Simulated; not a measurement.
Stiffness of compounds in space group P6/mmm

The calculation used DFT, PBEsol, all-electron LAPW, scalar-relativistic.

All compounds have space group P6/mmm with 3 atoms in the primitive cell. V0, B0 and B0′ come from third-order Birch–Murnaghan fits to pressures at five volumes, with shape and internal coordinates held; prototypes and MP cells needn't be known phases. No run is spin-polarised.

Where a row has no spin, whether a magnetic state lies lower isn't shown here.

Spin–orbit coupling is left out, though it moves levels of the heavy atoms by tenths of an eV or more.

TiB2: Ti 1a (0.000 0.000 0.000), B 2d (0.333 0.667 0.500); shape as in a = 3.03 Å, b = 3.03 Å, c = 3.23 Å, α = 90.00°, β = 90.00°, γ = 120.00°; COD 2002799, reported; 14×14×11 mesh, smearing 0.03 eV; no spin
ScB2: Sc 1a (0.000 0.000 0.000), B 2d (0.333 0.667 0.500); shape as in a = 3.15 Å, b = 3.15 Å, c = 3.52 Å, α = 90.00°, β = 90.00°, γ = 120.00°; COD 1510831, reported; 12×12×9 mesh, smearing 0.03 eV; no spin
BaAu2: Ba 1a (0.000 0.000 0.000), Au 2d (0.333 0.667 0.500); shape as in a = 4.80 Å, b = 4.80 Å, c = 4.12 Å, α = 90.00°, β = 90.00°, γ = 120.00°; COD 1510358, reported; 9×9×9 mesh, smearing 0.03 eV; no spin

(1) Order the compounds by bulk modulus, lowest first.
A. BaAu2
B. TiB2
C. ScB2

Results:

(1) A (61 GPa), C (201 GPa), B (267 GPa).

Cost: 27 timed runs behind this (inputs of 3 atoms) needed 11 s to 3.5 min of wall time each (median 16 s), on one thread of various Arm Neoverse and Intel Xeon processors. Launch command: `dft run input.yaml --threads 1 --pin off --max-ram 4096MiB --backend cpu --events-out ev --progress --plain --runs-dir out`. The hosts were shared, so the times are rough. The program was a development build.
